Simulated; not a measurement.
A (001) slab of Ti$_{6}$O (P-31m (No. 162)), 8 planes, outer planes Ti (top) and Ti (bottom), with 20 atoms (Ti18O2) in a surface cell of A = 22.657 Å², as cut from the bulk:

```
CELL_PARAMETERS angstrom
5.11489 0.00000 0.00000
-2.55745 4.42963 0.00000
0.00000 0.00000 26.77552
ATOMIC_POSITIONS crystal
Ti 0.00000 0.33114 0.28011
Ti 0.66886 0.66886 0.28011
Ti 0.33114 0.00000 0.28011
Ti 0.33114 0.33114 0.36515
Ti 0.00000 0.66886 0.36515
Ti 0.66886 0.00000 0.36515
O 0.00000 0.00000 0.41131
Ti 0.00000 0.33114 0.45748
Ti 0.66886 0.66886 0.45748
Ti 0.33114 0.00000 0.45748
Ti 0.33114 0.33114 0.54252
Ti 0.00000 0.66886 0.54252
Ti 0.66886 0.00000 0.54252
O 0.00000 0.00000 0.58869
Ti 0.00000 0.33114 0.63485
Ti 0.66886 0.66886 0.63485
Ti 0.33114 0.00000 0.63485
Ti 0.33114 0.33114 0.71989
Ti 0.00000 0.66886 0.71989
Ti 0.66886 0.00000 0.71989
```

Theory: DFT PBE, scalar-relativistic, plane waves, PAW. Cutoff 420 eV; k points 9×9×1 on the computed 20-atom cell (Γ-centred); Gaussian smearing, width 0.10 eV; no spin polarisation.

The relaxed slab holds 2 formula units of Ti6O and 6 further Ti. Against those formula units in the bulk and the further Ti in its standard state it lies 5.443 eV higher. The formation energy of Ti6O from the standard states is -5.654 eV a formula unit (uncorrected, no zero-point or thermal terms).

Problem. Over what range can the chemical potential of Ti vary, and what is the surface energy at both ends?

Solution. In contact with the bulk, 6μ(Ti) + μ(O) is fixed. With Δμ counted from the standard states, Δμ(Ti) ≤ 0 keeps elemental Ti from forming, and Δμ(O) ≤ 0 requires Δμ(Ti) ≥ ΔH/6 = -0.942 eV. Other compounds of Ti and O can narrow this range. Then γ, the mean of both faces, = [5.443 eV − 6.00·Δμ(Ti)]/(2A). At the Ti-rich end (Δμ = 0): 5.443/(2 × 22.657) × 16.02 = 1.92 J/m². At the Ti-poor end: (5.443 + 5.652)/(2 × 22.657) × 16.02 = 3.92 J/m².

Problem. How does its energy depend on growth conditions?

Solution. It carries an excess of Ti, so its energy falls by 2.12 J/m² for each eV that μ(Ti) rises: Ti-rich conditions lower it; whether it appears depends on the other terminations.

Spin polarisation was left out, and a magnetic state may lie lower.

The surface energy rises from 1.92 J/m² at the Ti-rich end to 3.92 J/m² at the Ti-poor end, although the slab itself is the same at both. The increase therefore reflects the reservoirs, not weaker bonding at the surface. Relative to Ti6O, the excess metal is equivalent to missing oxygen: both outer faces are bare Ti layers, cut where the bulk would continue with a partly filled oxygen plane. Leaving those interstitial sites empty becomes costly as oxygen becomes more available, because Ti–O bonds, with their strong ionic character and O 2p–Ti 3d mixing, are much stronger than the metallic bonds they partly replace. At the Ti-rich end, the remaining cost probably comes mainly from the loss of Ti–Ti d bonding at a close-packed, metal-like face. The two faces are related by inversion in the starting structure, so the mean also describes each face if relaxation preserves that symmetry. Neither value is a cleavage energy, since splitting the crystal at this plane would leave the oxygen on one or both of the new faces.

Cost: 6 of the runs behind this (inputs of 2 to 20 atoms) took 3.5 s to 3 min of wall time each (median 40 s), on 1 to 4 threads of Intel Xeon 6975P-C (Granite Rapids) or Intel Xeon Platinum 8488C (Sapphire Rapids), where recorded. Of these: PBE single point (2 runs, 7 to 20 atoms), 3.5 to 40 s each on 2 to 4 threads; PBE cell relaxation (7 atoms), 88 s on 2 threads; PBE relaxation (20 atoms), 3 min on 2 threads. Launch command of the longest: `dft run input.yaml --threads 2 --pin off --max-ram 5120MiB --backend cpu --events-out ev --progress --plain --runs-dir out`. This isn't a like-for-like benchmark. Some hosts were shared, so the times are rough. The program was a development build.
